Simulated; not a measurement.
# Tungsten, bcc: r²SCAN0 after r²SCAN

Aim: see what exact exchange does to the levels, and what it costs. Spin polarisation is left out. The geometry was relaxed under r²SCAN beforehand and is kept. Exact exchange is dear, so the k-mesh is coarse, and r²SCAN is run on the same mesh for comparison.

Program: an electronic-structure code. Level of theory: DFT, plane waves (500 eV) with PBE-made PAW files, scalar-relativistic; functionals as named at each step. These are calculated values, not measurements.

### Step 1. The starting structure

It takes space group Im-3m (No. 229, cubic). Conventional cell: a = 3.170 Å, b = 3.170 Å, c = 3.170 Å, α = 90.00°, β = 90.00°, γ = 90.00°. W (site symmetry m-3m) has 8 W at 2.74 Å as nearest neighbours.

Coordinates:

```cif
data_structure
_symmetry_space_group_name_H-M 'Im-3m'
_symmetry_Int_Tables_number 229
_cell_length_a 3.1696
_cell_length_b 3.1696
_cell_length_c 3.1696
_cell_angle_alpha 90.000
_cell_angle_beta 90.000
_cell_angle_gamma 90.000
_cell_volume 31.84
loop_
_atom_site_label
_atom_site_type_symbol
_atom_site_symmetry_multiplicity
_atom_site_Wyckoff_symbol
_atom_site_fract_x
_atom_site_fract_y
_atom_site_fract_z
_atom_site_occupancy
W1 W 2 a 0.00000 0.00000 0.00000 1
```

### Step 2. r²SCAN on the coarse mesh

The run with r²SCAN.

File input.yaml:

```yaml
crystal:
  lattice:
    - [-1.5848038467, 1.5848038467, 1.5848038467]
    - [1.5848038467, -1.5848038467, 1.5848038467]
    - [1.5848038467, 1.5848038467, -1.5848038467]
  atoms:
    - { symbol: W, position: [0.0, 0.0, 0.0] }
hamiltonian:
  xc: r2scan
  pseudopotentials:
    kind: paw
    paw:
      W: "pseudopotentials/W.paw"
basis:
  ecutwfc: 500
  fft_grid_basis: typed
kpoints:
  mp_grid: { grid: [7, 7, 7], shift: [0, 0, 0] }
magnetization:
  spin_polarized: false
scf:
  occupations: { method: fermi_dirac, width: 0.1 }
```

### Step 3. r²SCAN0 on the coarse mesh

The run with r²SCAN0.

Changes to input.yaml since step 2:

```diff
@@ -8,3 +8,3 @@
 hamiltonian:
-  xc: r2scan
+  xc: r2scan0
   pseudopotentials:
```

(Steps that only read results are left out.)

What does the calculation give? Wanted: r²SCAN: gap; r²SCAN0: gap.

The runs gave:

```
                             quantity                         value
                          r²SCAN: gap  none (levels filled in part)
                         r²SCAN0: gap  none (levels filled in part)
  r²SCAN0: SCF cycles, exchange loops                         19, 4
r²SCAN0: CPU time over that of r²SCAN                            18
```

What this shows: Both r²SCAN and r²SCAN0 leave levels filled in part. r²SCAN0 cost 18 times the CPU time of r²SCAN. The exchange operator of r²SCAN0 was renewed in 4 outer loops. The total energies in the logs cannot be compared from one functional to another.

**Sources of the measured values.**

α-Tungsten is a body-centred cubic metal (Im-3m) whose partly filled 5d band binds it strongly, making it stiff and slow to expand on heating.

Synchrotron diffraction with Rietveld refinement gives a = 3.16047 ± 0.00006 Å for as-printed pure tungsten and 3.16162 ± 0.00004 Å for the tungsten matrix of an as-printed alloy with 0.5 ZrC, which has the larger microstrain [1]. Both lie 0.1–0.2 % below the usual room-temperature constant, far outside the fit errors. Thermal and zero-point expansion together make the room-temperature constant roughly 0.005 Å larger than a static one, so this offset matters in a comparison.

In a 20 nm film between HfO₂ layers on sapphire, the (110) spacing was 0.2252 nm at 1520 °C and 0.2239 nm after cooling to room temperature, with almost all the stress released [6]. Before that relaxation, the same kind of film expanded by 4 × 10⁻⁶ K⁻¹ up to 200 °C, which the source finds in good agreement with bulk tungsten [6]. Substrate curvature gives a mean of 5.1 × 10⁻⁶ K⁻¹ for a nanocrystalline film on silicon, in a study that finds expansion to depend on nanostructure [7]. The two coefficients also differ in direction, out of plane for the first and in plane for the second, and in temperature range.

Surface Brillouin spectroscopy on bulk polycrystalline tungsten, analysed as isotropic, gives E = 387 ± 17 GPa, G = 152.5 ± 4.5 GPa, K = 307 ± 16 GPa and a Poisson ratio of 0.288 ± 0.001, with K bounded above by the literature value [3]. An earlier static compression to 200 GPa, quoted in [2], also gives 307 GPa, with a pressure derivative of 4.53. Because of the bound, the match in K is weak confirmation. A sputtered layer squeezed between diamond micro-anvils reached a = 2.6659 ± 0.0015 Å, from which two equations of state give 423–516 GPa [2]. That point therefore cannot test an equation of state independently.

Hard X-ray photoemission at 5.93 keV on an argon-sputtered polycrystalline foil places the core levels, each to ± 0.05 eV, at 31.3 and 33.5 eV (4f₇/₂, 4f₅/₂), 36.9 and 47.6 eV (5p₃/₂, 5p₁/₂), 75.2 eV (5s), 243.4 and 255.9 eV (4d₅/₂, 4d₃/₂), 1806.3 and 1868.4 eV (3d₅/₂, 3d₃/₂), 2277.5 and 2571.3 eV (3p₃/₂, 3p₁/₂) and 2817.3 eV (3s) [4]. Soft X-ray positions differ by up to 0.3 eV, and the 3p and 3s lines are more than 10 eV wide [4]. An earlier Au Mα measurement, quoted in [4], put 3d₅/₂ at 1807.6 eV. These energies include relaxation around the core hole; semi-local Kohn–Sham eigenvalues lie shallower.

With the metal's L₃ edge set at 10206 eV, the 2p₃/₂ → 5d resonance of a metal disc peaks at 10208 eV, and an emission feature near −35 eV relative to the Fermi energy is assigned to the 4f orbitals alongside a calculated density of states [5]. The photoemission 4f energies are the sharper reference.

Sources

[1] "Alloying Effects on the Microstructure and Properties of Laser Additively Manufactured Tungsten Materials" (2023, arXiv:2311.02034)
[2] "Rapid Growth of Nanocrystalline Diamond on Single Crystal Diamond for Studies on Materials under Extreme Conditions" (2018, doi:10.1038/s41598-018-19915-9)
[3] "Amorphous, ultra-nano- and nano-crystalline tungsten-based coatings grown by Pulsed Laser Deposition: mechanical characterization by Surface Brillouin Spectroscopy" (2017, arXiv:1710.07581)
[4] "Lifetime effects and satellites in the photoelectron spectrum of tungsten metal" (2021, arXiv:2109.04761)
[5] "Comparative study of the around-Fermi electronic structure of 5d metals and metal-oxides by means of high-resolution X-ray emission and absorption spectroscopies" (2020, doi:10.1107/S1600577520003690)
[6] "Structural degradation of tungsten sandwiched in hafnia layers determined by in-situ XRD up to 1520 °C" (2021, doi:10.1038/s41598-021-82821-0)
[7] "Coefficient of thermal expansion of nanostructured tungsten based coatings assessed by thermally induced substrate curvature method" (2017, arXiv:1710.08183)

Time and hardware: of two timed runs behind this, the shorter took 0.94 s of wall time and the longer 15 s, on 4 threads (processor not recorded). The program was a development build.
